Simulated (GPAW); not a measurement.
Runs of GPAW 26.7.0 on KCl (Sylvite). Symmetry: Fm-3m, No. 225, cubic system. The conventional cell has a = 6.293 Å, b = 6.293 Å, c = 6.293 Å, α = 90.00°, β = 90.00°, γ = 90.00°. K (site symmetry m-3m) has 6 Cl at 3.15 Å as nearest neighbours. Cl (site symmetry m-3m) has 6 K at 3.15 Å as nearest neighbours. 

```csv
task,level,potentials or basis,cell,k mesh,cutoff (eV),smearing,maxiter,optimizer,fmax,max steps,target pressure,gap on the mesh (eV),pressure (GPa)
relaxation of cell and atoms,PBEsol,"PAW data sets generated in the run's folder for this functional, pw",relaxed to 10 GPa,7 × 7 × 7,600,fermi-dirac 0.05 eV,150,BFGS,0.02 eV/Å,60,10 GPa,5.93,10.0
relaxation of cell and atoms,PBEsol,"PAW data sets generated in the run's folder for this functional, pw",relaxed to 2 GPa,7 × 7 × 7,600,fermi-dirac 0.05 eV,150,BFGS,0.02 eV/Å,60,2 GPa,5.41,1.9
relaxation of cell and atoms,PBEsol,"PAW data sets generated in the run's folder for this functional, pw",relaxed to 30 GPa,7 × 7 × 7,600,fermi-dirac 0.05 eV,150,BFGS,0.02 eV/Å,60,30 GPa,(a),30.0
single point,LDA,"the program's PAW data sets (release 1.2.1) made for this functional, pw",as given,6 × 6 × 6,450,fermi-dirac 0.05 eV,120,-,-,-,-,4.75,-2.4
dielectric tensor,LDA,"the program's PAW data sets (release 1.2.1) made for this functional, pw",as given,6 × 6 × 6,450,fermi-dirac 0.001 eV,150,-,-,-,-,4.75,-
```

Alike in all rows: no spin polarisation.

Problem. Estimate the missing entries.

Solution. (a) 5.19.

Caveats: the real-space grid changes only in steps as the cell moves (some runs); an odd mesh through Γ misses points on the zone boundary, where band edges often lie (some runs); the cutoff is short for stress and forces, so pressures can be off by a GPa or more (some runs); the long-wavelength limit can be off by a per cent or two (some runs).

Runs at the PBE level aren't shown here.

Time and hardware: 5 timed runs behind this (inputs of 2 atoms) took 8.2 s to 5.5 min of wall time each (median 2 min), on one thread of AMD EPYC 7571 or Arm Neoverse V1. Among them: LDA single point, 8.2 s; PBEsol cell relaxation (3 runs), 94 s to 2.4 min each. Each time covers all that its run computed. The hosts were shared, so the times are rough.
